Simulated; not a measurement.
# NaLuS₂ in the NaFeO2-type structure

**What was measured.** A measured cell of trigonal NaLuS2 (space group R-3m) at 299.9 K, from the Crystallography Open Database (2014, doi:10.1107/S2053229614009607), has a, c = 3.891, 19.850 Å and 21.69 Å³/atom.

Computed with an electronic-structure code (plane waves, PAW, 420 eV cutoff): PBEsol, scalar-relativistic, no spin polarisation, Γ-centred 10×10×10 mesh, 0.05 eV Gaussian smearing. The datasets are the program's generated set soft_2.

```
CELL_PARAMETERS angstrom
1.92441 1.11106 6.58841
-1.92441 1.11106 6.58841
0.00000 -2.22212 6.58841
ATOMIC_POSITIONS crystal
Na 0.50000 0.50000 0.50000
Lu 0.00000 0.00000 0.00000
S 0.25873 0.25873 0.25873
S 0.74127 0.74127 0.74127
```

The start was a prototype's sites filled with these elements; the Crystallography Open Database holds the compound in this structure.

The cell above was scaled in volume, and shape and atoms were relaxed at each volume within its symmetry. Energies are counted from the cell above.

The cell is relaxed to zero pressure at this level.

```tsv
V (Å³/atom)	ΔE (meV/atom)	P (GPa)	gap on the mesh (eV)
20.29	5.7	2.2	1.96
20.71	1.4	1.0	2.03
21.13	0.0	0.0	2.08
21.55	1.3	-1.0	2.14
21.98	4.9	-1.8	2.19
```

What do the points give for the equilibrium volume, the bulk modulus and its pressure derivative (third-order Birch–Murnaghan)?

V0 = 21.13 Å³/atom, B0 = 50 GPa, B0′ = 4.5.

B0·V0 = 50.0 GPa × 21.13 Å³ = 6.60 eV/atom sets the scale: near the minimum ΔE ≈ ½ B0 V0 x², with x = V/V0 − 1, and a pressure of 0.5 GPa squeezes the volume by about 1 %. At the ends of the curve: x = −4.0 % predicts 5.2 meV/atom and the run gives 5.7; x = +4.0 % predicts 5.3 meV/atom and the run gives 4.9. Compression costs more and expansion less than the parabola says, since the crystal stiffens as it shrinks; B0′ measures that.

**Comparison.** The computed cell (3.849, 19.765 Å, 21.13 Å³/atom) differs from the database's by −2.6 % in volume, about −0.9 % in length. PBEsol was built to cure PBE's overestimate of volumes, and the static lattice lacks thermal expansion.

Kohn–Sham gaps of semilocal functionals lie under measured ones, often by a third or more. Spin–orbit coupling, which matters for such heavy elements, is left out.

Wall-clock times with 4 atoms in the input, where recorded: PBEsol single point, 22 s; PBEsol fixed-volume relaxation (4 runs), 30 to 32 s each. They ran on 4 threads (processor not recorded). The times give a sense of scale, and aren't a controlled comparison. The program was a development build.
